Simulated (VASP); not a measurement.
Runs of VASP 6.6.1 on Ga11CuP12 (a cell with a defect). The cell holds a defect, 24 atoms: a = 11.562 Å, b = 7.708 Å, c = 7.708 Å, α = 60.00°, β = 60.00°, γ = 60.00°. 

```csv
task,spin,cell,gap on the mesh (eV),pressure (GPa),moment (μB),largest force (eV/Å)
single point,"collinear, ferromagnetic start","P1, 20.24 Å³/atom",none,-1.9,0.00,0.03
relaxation of the atoms,"collinear, ferromagnetic start",atoms relaxed,none,-1.8,0.00,0.03
single point,"collinear, ferromagnetic start","Cm, 20.24 Å³/atom",none,-1.6,0.34,(b)
single point,off,"Cm, 20.24 Å³/atom",none,(a),-,0.66
```

Alike in all rows: level PBEsol+U; potentials or basis VASP PAW PBE potentials, release 64 (Cu, Ga_d, P); Cu d U = 5 eV; k mesh 2 × 2 × 2; cutoff (eV) 350; smearing gaussian 0.03 eV; the mesh is coarse, so values aren't converged.

**Question.** Estimate the missing entries.

**Answer.** (a) -1.7; (b) 0.64.

Caveats: all runs use coarse meshes; the cutoff is under 1.25 times the usual one of these potentials, so pressure, stress and relaxed cells hold a basis-set (Pulay) error; the PAW data sets were made with another functional, which shifts forces and pressure a little; the U is typed as a test and isn't derived for this compound; U without spin polarisation on a metal has little footing (some runs).

A k mesh can miss the band edges, and the runs leave out spin-orbit coupling on Ga.

A gap of «none» marks a metal or a gap under the smearing width.

Not every run made on this cell is shown here.

Wall times with 24 atoms in the input: PBEsol+U single point (3 runs), 1.7 to 17 min each on 1 to 4 MPI ranks; PBEsol+U relaxation, 12 min on 4 MPI ranks. They ran on AMD EPYC 9R45 (Zen 5). Launch command of the longest: `mpirun -np 1 vasp_std > vasp.out`. The times give a sense of scale, and aren't a controlled comparison. The hosts were shared with other jobs.
